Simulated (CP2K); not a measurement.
CoO in CP2K: the effect of functional

Crystal: CoO.

```
Co O
1.0
     3.01440    0.00000    0.00000
     1.50720    2.61054    0.00000
     1.50720    0.87018    2.46124
Co O
1 1
Direct
  0.00000 0.00000 0.00000
  0.50000 0.50000 0.50000
```

Alike in all runs:

- Program: CP2K 2026.2
- Task: atomic charges
- Potentials or basis: POTENTIAL_UZH Co GTH-PBE-q17, O GTH-PBE-q6; TZVP-MOLOPT-PBE-GTH basis
- Density cutoff: 17007 eV
- k mesh: 11 × 11 × 11
- Occupations: fermi-dirac, width 0.05 eV
- Spin: collinear spin, ferromagnetic start
- Starting moments: [2.0, 0.0] μB

```csv
functional,pressure (GPa),moment (μB)
LDA,-15.9,3.00
PBEsol,?,?
rev-vdW-DF2,-4.3,2.97
```

What does the run with functional PBEsol give?

Pressure -9.1 GPa; moment 3.00 μB.

Caveats: the potentials were made for another functional, which shifts forces and pressure; the basis of atomic orbitals isn't converged, which shifts pressures, moduli and gaps; a cell with one magnetic atom can't hold antiferromagnetic order, which such compounds often take.

Runs at the PBE level aren't shown here.

Timing: 3 timed runs behind this (inputs of 2 atoms) took 2.3 to 3.1 min of wall time each, on one thread of Arm Neoverse V2. Launch command: `OMP_NUM_THREADS=1 cp2k.psmp -i coo_charges.inp -o coo_charges.out`. The hosts were shared, so the times are rough.
